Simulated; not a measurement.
# ZrCo₃B₂ under strain

Level of theory: DFT PBEsol, scalar-relativistic, plane waves, PAW. Run with 420 eV cutoff, 12×12×12 k-mesh, Gaussian smearing of 0.10 eV, no spin polarisation.

Starting point, cell and atoms relaxed:

```yaml
crystal:
  lattice:
    - [4.79494, 0.00000, 0.00000]
    - [-2.39747, 4.15254, 0.00000]
    - [0.00000, 0.00000, 3.02242]
  atoms:
    - { symbol: Zr, position: [0.00000, 0.00000, 0.00000] }
    - { symbol: Co, position: [0.50000, 0.00000, 0.50000] }
    - { symbol: Co, position: [0.50000, 0.50000, 0.50000] }
    - { symbol: Co, position: [0.00000, 0.50000, 0.50000] }
    - { symbol: B, position: [0.33333, 0.66667, 0.00000] }
    - { symbol: B, position: [0.66667, 0.33333, 0.00000] }
```

Deformation: c alone is stretched, the rest of the cell is held and the atoms relax, all within the symmetry that the strain leaves. Energies are extrapolated to zero smearing.

```
strain (%)  ΔE (meV/atom) a (Å) b (Å) c (Å)
      -3.0           11.2  4.795  4.795  2.932
      -2.0            5.1  4.795  4.795  2.962
      -1.0            1.3  4.795  4.795  2.992
      +0.0            0.0  4.795  4.795  3.022
      +1.0            1.1  4.795  4.795  3.053
      +2.0            4.6  4.795  4.795  3.083
      +3.0           10.5  4.795  4.795  3.113
```

(1) What stiffness (1/V) d²E/dε² at zero strain does a cubic fit over all points give?

Results:

(1) A cubic fit gives (1/V) d²E/dε² = 384 GPa at zero strain (the elastic constant along c at held a and b).

Timing: 7 of the runs behind this (PBEsol single point; inputs of 6 atoms) took 6.2 to 9.6 s of wall time each (median 8.6 s), on one thread of AMD EPYC 9R45 (Zen 5). Launch command: `dft run input.yaml --threads 1 --pin off --max-ram 2560MiB --backend cpu --events-out ev --progress --plain --runs-dir out`. The hosts were shared, so the times are rough. The program was a development build.
